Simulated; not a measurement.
## SnBr4: Quadrupolar parameters

The cell is a computed structure from the Materials Project (it need not be an observed phase).

Space group P2_1/c (No. 14); a = 10.5907, b = 7.1345, c = 10.7219 Å, β = 102.36°.

```csv
site,Wyckoff,site symmetry,x,y,z
Sn,4e,1,0.7520,0.9226,0.1333
Br5,4e,1,0.8090,0.0857,0.9514
Br9,4e,1,0.9385,0.5746,0.8146
Br13,4e,1,0.6886,0.9019,0.5738
Br17,4e,1,0.5696,0.4149,0.6944
```

One atom of each set is listed.

Method: Kohn–Sham DFT, PBE, plane waves and PAW, scalar-relativistic, 420 eV cutoff, Γ-centred 3×4×3 k-points, Fermi–Dirac smearing 0.02 eV.

C_Q = eQV_zz/h, which is 24.18 MHz for Q = 1 b and V_zz = 10²¹ V/m²; η = (V_xx − V_yy)/V_zz.

⁸¹Br: I = 3/2, Q = 257.9 mb. Nuclear quadrupole moments: year-2017 set (Pyykkö).

Question: What field gradients does the calculation give at each kind of site?

Answer: 

| site | atoms | first shell | V_zz (10²¹ V/m²) | η | C_Q (MHz) |
| --- | --- | --- | --- | --- | --- |
| Sn | 4 | 4 Br at 2.46 Å | -0.38 | 0.91 | – |
| Br5 | 4 | 1 Sn at 2.46 Å | 55.6 | 0.03 | 347 |
| Br9 | 4 | 1 Sn at 2.46 Å | 55.5 | 0.02 | 346 |
| Br13 | 4 | 1 Sn at 2.46 Å | 55.4 | 0.01 | 346 |
| Br17 | 4 | 1 Sn at 2.46 Å | 54.8 | 0.00 | 342 |

At Br5, Br9, Br13 and Br17 V_zz points along its bond to Sn (within 1°) in each case.

Sn has no stable isotope with a ground-state quadrupole moment in the table, so no C_Q is given.

The largest force is 0.3 eV/Å, so the atoms aren't at the calculated equilibrium and relaxing them would move these values. Without spin–orbit coupling (the program notes it for Sn) the gradients can shift by some per cent, and by up to a factor of two, as the program warns.

Hardware: 1 thread of Intel Xeon Platinum 8488C (Sapphire Rapids) (x86_64; 48 cores open to the job, memory cap 2.5 GiB, no GPU), a shared host with a load of 0.6 a core. Wall time 97 s, CPU time 97 s, peak memory 1.4 GiB.
